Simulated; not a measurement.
Debugging a calculation of Ga$_{2}$AsP

Someone meant to compute Ga$_{2}$AsP with PBEsol, plane waves and PAW and wrote this input.

```yaml
crystal:
  lattice:
    - [1.965109438, 1.134556463, 6.4172648725]
    - [-1.965109438, 1.134556463, 6.4172648725]
    - [0.0, -2.2691129261, 6.4172648725]
  atoms:
    - { symbol: Ga, position: [0.9975557, 0.9975557, 0.9975557] }
    - { symbol: Ga, position: [0.50249104, 0.50249104, 0.50249104] }
    - { symbol: P, position: [0.62501978, 0.62501978, 0.62501978] }
    - { symbol: As, position: [0.12493347, 0.12493347, 0.12493347] }
basis:
  ecutwfc: 420
kpoints:
  mp_grid: { grid: [12, 12, 12] }
hamiltonian:
  xc: pbesol
scf:
  occupations: { method: fermi_dirac, width: 0.46 }
output:
  forces: true
  stress: true
  eigenvalues: true
```

Command:

```bash
dft run input.yaml --threads 1 --pin off --max-ram 2560MiB --backend cpu --events-out ev --progress --plain --runs-dir out
```

The program printed (HF is the Harris–Foulkes energy, dr2 the density residual in eV):

```text
Crystal: 4 atoms, lattice volume = 85.845 Å³
Basis set: ecut = 420 eV, 1701 PW (Γ), FFT grids on a1−a3, a2−a3, a3, exchange–correlation on 54×54×96 points (8 copies of the dense FFT grid, shifted against one another)
Bands: 33, of which v1, the nominal top of the filled ones, is band 23 counted from 1 (22 counted from 0)
Symmetry: 6 space group operations
Space group: R3m (ITA 160), of the structure as read, at distance tolerance 4.4e-5 Å
k-points: 189 of 1728 (time reversal used)
PAW frozen core: Ga, regenerated for the run's functional, and the local potential with it (the file was generated under x = pbe(κ = 0.804, μ = 0.2195), c = pbe(β = 0.0667))
PAW frozen core: P, regenerated for the run's functional, and the local potential with it (the file was generated under x = pbe(κ = 0.804, μ = 0.2195), c = pbe(β = 0.0667))
PAW frozen core: As, regenerated for the run's functional, and the local potential with it (the file was generated under x = pbe(κ = 0.804, μ = 0.2195), c = pbe(β = 0.0667))
Initial density: superposition of atomic densities, corrected by the library's trained network
SCF iter   1: HF=-13040.989607 eV  Δρ=4.97e-3  dr2=3.71e-2
SCF iter   2: HF=-13040.980117 eV  Δρ=3.39e-3  dr2=1.41e-2
SCF iter   3: HF=-13040.979523 eV  Δρ=2.24e-3  dr2=3.27e-3
SCF iter   4: HF=-13040.976869 eV  Δρ=8.51e-4  dr2=8.00e-4
   ...
SCF iter   9: HF=-13040.977087 eV  Δρ=1.42e-5  dr2=4.88e-7
SCF iter  10: HF=-13040.977087 eV  Δρ=5.81e-6  dr2=1.05e-7
SCF iter  11: F=-13040.977087 eV  HF=-13040.977087 eV  Δρ=1.70e-6  dr2=4.84e-9
SCF 1 converged in 11 iterations: F = -13040.977087 eV  dr2 = 4.84e-9
SCF converged after 11 iterations
Free energy (F): -13040.977087 eV
E sigma→0 (E₀):  -13040.778698 eV
Entropy (-TS):   -0.396778 eV (-99.194 meV/atom)
Fermi energy:    8.078716 eV
--- Forces (eV/Å), atoms counted from 1 ---
  atom   1  Ga     0.00000000     0.00000000    -0.09632598
  atom   2  Ga     0.00000000    -0.00000000     0.10810891
  atom   3  P      0.00000000    -0.00000000     0.04927191
  atom   4  As     0.00000000     0.00000000    -0.06105149
--- Stress (GPa, compression-positive) ---
       -0.021679       0.000000       0.000000
        0.000000      -0.021679      -0.000000
        0.000000      -0.000000       0.099008
  P = ⅓ Tr σ = 0.0185 GPa (0.185 kbar)
```

Task: The run converged, but its numbers aren't those of the intended crystal and state. Why?

Result: The fault is a smearing wider than the gap allows. The width is not small against the gap, so it moves electrons across it. The cure is a narrow smearing or fixed occupations.

Fix:

```diff
 scf:
-  occupations: { method: fermi_dirac, width: 0.46 }
+  occupations: { method: gaussian, width: 0.02 }
```

With the mended input the run converges and gives a pressure of -0.40 GPa, a largest force of 0.025 eV/Å, a gap on the mesh of 0.93 eV. The faulty run's energy lay 24.8 meV per atom higher.

The mended run took 46 s on 1 thread of Intel(R) Xeon(R) Platinum 8488C (Sapphire Rapids), with other jobs on the host, peak memory 0.63 GiB.